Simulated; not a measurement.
# GaN (P6_3mc) under several functionals

**The experiment to reproduce.**

From “Vacancy defect in bulk and at (10\overline10) surface of GaN: A combined first-principles theoretical and experimental analysis”, 2017, arxiv:1710.05670, for a bulk crystal of GaN: lattice constant a 3.189 Å.

From “On the origin of Blue Luminescence in Mg doped GaN”, 2017, arxiv:1708.04036, for a bulk crystal of GaN: lattice constant c 5.189 Å.

Plane-wave DFT with scalar-relativistic PAW potentials. The same structure was relaxed (cell and atoms, symmetry kept) in separate runs at each level. No spin polarisation.

| level | cutoff (eV) | k mesh | V (Å³/atom) | a (Å) | c (Å) | gap (eV) | B0 (GPa) |
| --- | --- | --- | --- | --- | --- | --- | --- |
| LDA | 420 | 12×12×6 | 11.051 | 3.152 | 5.138 | 2.13 | – |
| PBEsol | 420 | 12×12×6 | 11.371 | 3.183 | 5.185 | 1.88 | 188 |
| PBE+D3(BJ) | 420 | 12×12×6 | 11.523 | 3.197 | 5.209 | 1.84 | – |
| PBE | 420 | 12×12×6 | 11.758 | 3.218 | 5.243 | 1.71 | 172 |

Q: Where does r2SCAN (500 eV, k mesh 12×12×6) fall?

A: V (Å³/atom) 11.371, a (Å) 3.183, c (Å) 5.184, gap (eV) 2.35, B0 (GPa) 197. Its volume is between those of LDA and PBEsol. The usual order of volumes, LDA < PBEsol < PBE, holds here (11.051, 11.371, 11.758 Å³/atom). As a rule LDA overbinds; PBEsol, built on the gradient expansion of slowly varying densities, lies between LDA and PBE; PBE's stronger gradient term for exchange weakens bonds. Adding D3 to PBE changes the volume by -2.0 %; the term is attractive, so it pulls cells in. r2SCAN lies 3.3 % under PBE in volume. B0 goes from 196.6 to 172.0 GPa as the volume grows by 3.4 %; on one curve with B' = 4.4 the volume alone, B ∝ V^(−B'), would give 169.9 GPa, and the rest of the difference is the functional's own stiffness. Each gap belongs to its own cell, so it mixes the functional's effect with that of the volume; gaps are the least found on the k mesh or on a band path.

For PBE: A measured lattice constant a of GaN is 3.189 Å (quoted in “Vacancy defect in bulk and at (10\overline10) surface of GaN: A combined first-principles theoretical and experimental analysis”, 2017, arxiv:1710.05670); the calculated 3.218 Å misses it by +0.9 %. 2 values of this kind are on record in papers (3.186 to 3.189 Å); this one was drawn at random among those near their median. Measured lattice constant c of GaN: 5.189 Å (quoted in “On the origin of Blue Luminescence in Mg doped GaN”, 2017, arxiv:1708.04036). This calculation gives 5.243 Å (+1.0 %). 2 values of this kind are on record in papers (5.186 to 5.189 Å); this one was drawn at random among those near their median. The calculations are for 0 K without zero-point motion.

Timing: 17 of the runs behind this (inputs of 4 atoms) took 4.5 s to 1.8 min of wall time each (median 26 s), on 1 to 8 threads of various AMD EPYC, Arm Neoverse and Intel Xeon processors. For example: PBE fixed-volume relaxation (4 runs), 4.5 to 5.4 s each on one thread; PBE+D3(BJ) cell relaxation, 4.7 s on 8 threads; PBEsol cell relaxation, 16 s on 4 threads; PBEsol fixed-volume relaxation (4 runs), 25 to 36 s each on one thread; LDA cell relaxation, 50 s on one thread; r2SCAN cell relaxation, 1.8 min on one thread. Launch command of the longest: `dft run input.yaml --threads 1 --pin off --max-ram 2560MiB --backend cpu --events-out ev --progress --plain --runs-dir out`. This isn't a like-for-like benchmark. The hosts were shared, so the times are rough. The program was a development build.
